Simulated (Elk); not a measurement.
Runs of Elk 11.2.3 (patched build) on ZrC. It takes space group Fm-3m (No. 225, cubic). The conventional cell has a = 4.730 Å, b = 4.730 Å, c = 4.730 Å, α = 90.00°, β = 90.00°, γ = 90.00°. Around Zr (site symmetry m-3m) lie 6 C at 2.37 Å. Around C (site symmetry m-3m) lie 6 Zr at 2.37 Å. 

```tsv
task	level	potentials or basis	cell	band path	tasks	muffin-tin radii	gmaxvr	lmaxapw	rgkmax	gap on the mesh (eV)	V0 of scaled cells (Å³/atom)	B0 (GPa)
single point	PBEsol	APW+lo converged	as given	-	[0, 33, 43, 53]	C 1.71, Zr 2.47 bohr	20	10	10	none	-	-
equation of state	LDA	APW+lo converged	as given	-	-	Zr 2.47, C 1.71 bohr	20	10	10	-	12.50	247
equation of state	PBEsol	APW+lo converged	as given	-	-	C 1.71, Zr 2.47 bohr	20	10	10	-	(a)	236
single point	PBEsol	APW+lo	atoms moved at random, drawn with an rms of 0.05 Å	-	[0]	C 1.68, Zr 2.43 bohr	14	10	8	none	-	-
```

Alike in all rows: no spin polarisation; k mesh 10 × 10 × 10; smearing fermi-dirac 0.05 eV.

Question: Fill in the values left out.

Answer: (a) 12.73.

A k mesh can miss the band edges, and the runs leave out spin-orbit coupling on Zr.

A gap of «none» marks a metal or a gap under the smearing width.

Wall time of the runs with 2 atoms in the input: PBEsol single point (3 runs), 43 s to 6.4 min each on 2 threads of Intel Xeon Platinum 8488C (Sapphire Rapids); LDA equation of state, 5.4 min on 2 threads of Arm Neoverse V1. Launch command: `OMP_NUM_THREADS=2 elk`. The times give a sense of scale, and aren't a controlled comparison. The hosts were shared, so the times are rough.
